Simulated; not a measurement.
BN with Si replacing B: Gradients around a point defect

Defect: Si replacing B, cell charge +1, 54 atoms; a supercell of BN (zinc blende type, F-43m) built from a COD entry, with the ions relaxed around the defect (PBE).

Space group F-43m (No. 216); a = 10.8450 Å.

| site | Wyckoff | site symmetry | x | y | z |
| --- | --- | --- | --- | --- | --- |
| Si | 4a | -43m | 0.0000 | 0.0000 | 0.0000 |
| B2 | 48h | ..m | 0.1692 | 0.0004 | 0.1692 |
| B5 | 16e | .3m | 0.3337 | 0.8337 | 0.1663 |
| B9 | 16e | .3m | 0.6668 | 0.6668 | 0.3332 |
| B15 | 24f | 2.mm | 0.5000 | 0.6661 | 0.5000 |
| N28 | 16e | .3m | 0.0895 | 0.9105 | 0.0895 |
| N29 | 24g | 2.mm | 0.2500 | 0.9168 | 0.2500 |
| N33 | 48h | ..m | 0.5833 | 0.7498 | 0.4167 |
| N41 | 16e | .3m | 0.4167 | 0.5833 | 0.4167 |
| N54 | 4c | -43m | 0.7500 | 0.2500 | 0.7500 |

One atom of each set is listed; the run and its k-mesh use a cell of 54 atoms with edges of 7.67, 7.67, 7.67 Å.

Method: Kohn–Sham DFT, PBE, plane waves and PAW (field gradients read without the response of the frozen cores, which leaves them typically 4 to 6 % off), scalar-relativistic, 420 eV cutoff, Γ-centred 4×4×4 k-points, Fermi–Dirac smearing 0.01 eV, cell charge +1.

V_zz is the principal component of the electric field gradient with the largest magnitude, η = (V_xx − V_yy)/V_zz and C_Q = eQV_zz/h.

Moments used: Q(14N) = 20.44 mb; Q(11B) = 40.59 mb. A dash for C_Q marks nuclei without such a moment.

(1) What gradients do the nuclei at and around the defect feel?

## Answers

(1) The run is not spin-polarised.

```csv
site,atoms alike,distance (Å),V_zz (10²¹ V/m²),η,C_Q (MHz)
Si,1,0.00,0.00,–,–
N28,4,1.68,-1.45,0.00,-0.719
B2,12,2.60,0.42,0.66,0.413
N33,12,3.00,0.31,0.35,0.152
B15,6,3.62,-0.071,0.77,-0.070
N29,6,3.94,-0.60,0.41,-0.294
B9,4,4.43,-0.060,0.00,-0.059
B5,4,4.43,-0.099,0.00,-0.097
N54,1,4.70,0.00,–,0
N41,4,4.70,0.059,0.00,0.029
```

In the pure host every site is cubic and has no gradient, so all of these come from the defect and its images.

The impurity has 4 N at 1.68 Å.

The defect repeats with the cell of 54 atoms, so it feels its images. N29, B9, B5, N54 and N41 lie about as near to a second image as to the first, so V_zz and η there (zeros too) aren't those beside a lone defect. The relaxation keeps the site symmetry -43m of the start, so the impurity can't leave its site; a start off the site could end lower. A uniform background compensates the cell's charge. The cell keeps the host's lattice, and with the defect in it the PBE pressure is 14 GPa (in a charged cell this depends on the convention for the mean potential).

The relaxation (5 steps) took 32 s of wall time (1.8 min of CPU time) and 1.6 GiB at its peak, on 4 threads of Intel Xeon 6975P-C (Granite Rapids) (x86_64; 16 cores open to the job, memory cap 8.0 GiB, no GPU), a shared host with a load of 0.5 a core.
